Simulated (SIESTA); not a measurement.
Crystal: ZrB.

```xyz
2
Lattice="0.0000 2.3250 2.3250 2.3250 0.0000 2.3250 2.3250 2.3250 0.0000" Properties=species:S:1:pos:R:3 pbc="T T T"
Zr    0.0000    0.0000    0.0000
B     2.3250    2.3250    2.3250
```

* Program: SIESTA 5.4.2
* Task: relaxation of cell and atoms
* Functional: PBE
* Potentials or basis: PseudoDojo 0.4 standard (PBE files)
* Basis: DZP (energy shift 0.003 Ry; two zetas on semicore shells)
* Grid cutoff: 800 Ry
* Energy shift: 0.003 Ry
* k mesh: 7 × 7 × 7
* Occupations: fermi-dirac, width 0.05 eV
* Spin: no spin polarisation

At the start: pressure 35.7 GPa; volume 12.57 Å³/atom.

Question: How do energy, volume and symmetry change on relaxing?

Answer: Over 4 steps the energy falls by 216.7 meV/atom and the volume is 14.76 Å³/atom (+17.5 %); space group Fm-3m (No. 225, to 0.05 Å).

The path:
| step | energy change (eV) | largest force (eV/Å) | pressure (GPa) | volume (Å³) |
| --- | --- | --- | --- | --- |
| 1 | 0.0000 | 0.0000 | 35.69 | 25.14 |
| 2 | -0.2676 | 0.0000 | 20.17 | 26.69 |
| 3 | -0.4313 | 0.0000 | 1.99 | 29.20 |
| 4 | -0.4334 | 0.0000 | 0.20 | 29.52 |

Final structure:
```xyz
2
Lattice="0.0000 2.4531 2.4531 2.4531 0.0000 2.4531 2.4531 2.4531 0.0000" Properties=species:S:1:pos:R:3 pbc="T T T"
Zr    0.0000    0.0000    0.0000
B     2.4531    2.4531    2.4531
```

Caveat: the volume moved by over 15 %; the basis of atomic orbitals isn't converged, which shifts pressures, moduli and gaps.

Timing: the PBE cell relaxation behind this (2 atoms in its input) took 4.5 min (wall time) on one thread of Arm Neoverse V1. The host was shared with other jobs, which can slow a run.
